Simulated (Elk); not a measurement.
**Calculation log, In (I4/mmm) (ground state)**

Level of theory: LDA, all-electron APW+lo in Elk 11.2.3 with local patches, scalar-relativistic.

The species files are Elk's own with the sphere radii set to In 2.6 bohr.

Launched as:

```sh
OMP_NUM_THREADS=1 elk
```

elk.in:

```
tasks
  0

xctype
  3

rgkmax
  7.5

gmaxvr
  14.0

lmaxapw
  9

lmaxo
  7

lmaxi
  2

nrmtscf
  1.5

lradstp
  4

nempty
  5

epspot
  1e-06

epsengy
  0.0001

maxscl
  80

swidth
  0.001

sppath
  './'

scale
  1.88972612

avec
  -3.07169312380 3.07169312380 4.67461551449
  3.07169312380 -3.07169312380 4.67461551449
  3.07169312380 3.07169312380 -4.67461551449

atoms
  1
  'In.in'
  1
  0.000000000000 0.000000000000 0.000000000000   0.000 0.000 0.000

ngridk
  12 12 12
```

One thing in this input is wrong on purpose: scaled twice. Its numbers aren't to be read as properties of the crystal.

Output:

```
| Elk code version 11.2.3 |

All units are atomic (Hartree, Bohr, etc.)

| Ground-state run starting from atomic densities |

Lattice vectors :
  -5.804658729       5.804658729       8.833743039
   5.804658729      -5.804658729       8.833743039
   5.804658729       5.804658729      -8.833743039

Reciprocal lattice vectors :
 -0.1681019176E-16  0.5412191828      0.3556355035
  0.5412191828     -0.1681019176E-16  0.3556355035
  0.5412191828      0.5412191828      0.6283294011E-17

Unit cell volume      :    1190.578776
Brillouin zone volume :   0.2083442258

Muffin-tin inner radius fraction :   0.1000000000E-01

Nuclei treated as point charges

Species : 1 (In)
 parameters loaded from : In.in
 name : indium
 nuclear charge    :   -49.00000000
 electronic charge :    49.00000000
 atomic mass :    209300.4102
 muffin-tin radius :    2.600000000
 number of radial points in muffin-tin :    897
 inner part over the whole radius :   0.9845637000E-02
 number on inner part of muffin-tin    :    645
 approximate nuclear radius :   0.8768807633E-04
 number of mesh points to nuclear radius :    335
 atomic positions (lattice), magnetic fields (Cartesian) :
[... 104 lines left out ...]
 total calculated charge     :    48.99985669
 total charge                :    49.00000000
 error                       :   0.1433063853E-03

[... loops left out ...]

| Loop number : 13 |

Energies :
 Fermi                       :    -0.63404608134756E-01
 sum of occupied eigenvalues :     -3555.0261663479
 electron kinetic            :      6173.4489871890
 core electron kinetic       :      5961.9441144977
 Coulomb                     :     -11896.814890602
 Coulomb potential           :     -9523.4341461577
 nuclear-nuclear             :     -327.11132052287
 electron-nuclear            :     -13618.037608944
 Hartree                     :      2048.3340388646
 Madelung                    :     -7135.0978175236
 xc potential                :     -205.04100737921
 exchange                    :     -149.95637582443
 correlation                 :     -4.6647777128295
 electron entropic           :    -0.63786592183431E-03
 total energy                :     -5877.9876948166

Density of states at Fermi energy :    205.8132039
 (states/Hartree/unit cell)

Estimated indirect band gap :   0.1210236920E-03
 from k-point 32 to k-point 46
Estimated direct band gap   :   0.1026690329E-01
 at k-point 152

Charges :
 core                        :    30.00000000
 valence                     :    19.00000000
 interstitial                :    1.845243680
 muffin-tins (core leakage)
  species : 1 (In)
   atom 1                    :    47.15475632     (  0.1286266345E-03)
 total in muffin-tins        :    47.15475632
 total calculated charge     :    48.99985957
 total charge                :    49.00000000
 error                       :   0.1404297454E-03

| Self-consistent loop stopped |

Warning : core states of species 1 leak from the muffin-tin :   0.1286266345E-03

Wrote STATE.OUT
```

Self-consistency was reached.

Caveats: settings unsound, results are not properties of the crystal.

It took 120 s on 1 thread of Arm Neoverse V1, on a shared host, peak memory 0.16 GiB.
